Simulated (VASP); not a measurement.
Write the native input for VASP 6.6.1 that does the following.

```yaml
Task: single point
Functional: PBE
Potentials_or_basis: VASP PAW PBE potentials, release 64 (Hf_pv, Si)
Cutoff: 520 eV
k_mesh: 8 × 8 × 7
Occupations: gaussian, width 0.013 eV
Spin: no spin polarisation
Further_INCAR_settings: ALGO = Normal; EDIFF = 1e-06; NBANDS = 27
```

The structure of HfSi2 lies in POSCAR:

```
HfSi2
1.0
    1.8360000000     -7.2850000000      0.0000000000
    1.8360000000      7.2850000000      0.0000000000
    0.0000000000      0.0000000000      3.6410000000
Hf Si
2 4
Direct
    0.1060000000      0.8940000000      0.2500000000
    0.8940000000      0.1060000000      0.7500000000
    0.7500000000      0.2500000000      0.2500000000
    0.2500000000      0.7500000000      0.7500000000
    0.4410000000      0.5590000000      0.2500000000
    0.5590000000      0.4410000000      0.7500000000
```

These files were run (other wordings do the same):

INCAR

```
ALGO = Normal ; EDIFF = 1E-6
ENCUT = 520 ; GGA = PE
ISIF = 2 ; ISMEAR = 0
LASPH = True ; LCHARG = False
LREAL = False ; LWAVE = False
NBANDS = 27 ; NELM = 80
PREC = Accurate ; SIGMA = 0.013000000000000001
```

KPOINTS

```
k-points
0
Gamma
  8 8 7
```

Potentials or basis: VASP PAW PBE potentials, release 64 (Hf_pv, Si).

The run is started by

```bash
$ cat potpaw_PBE.64/Hf_pv/POTCAR potpaw_PBE.64/Si/POTCAR > POTCAR
$ mpirun -np 1 vasp_std > vasp.out
```

It gave:

The pressure is 1.2 GPa, the largest force is 0.659 eV/Å and the band gap on the k mesh is none (metal or under the smearing width).

It took 3.1 min on 1 thread of Intel(R) Xeon(R) Platinum 8488C (Sapphire Rapids), on a shared host, peak memory 0.39 GiB.
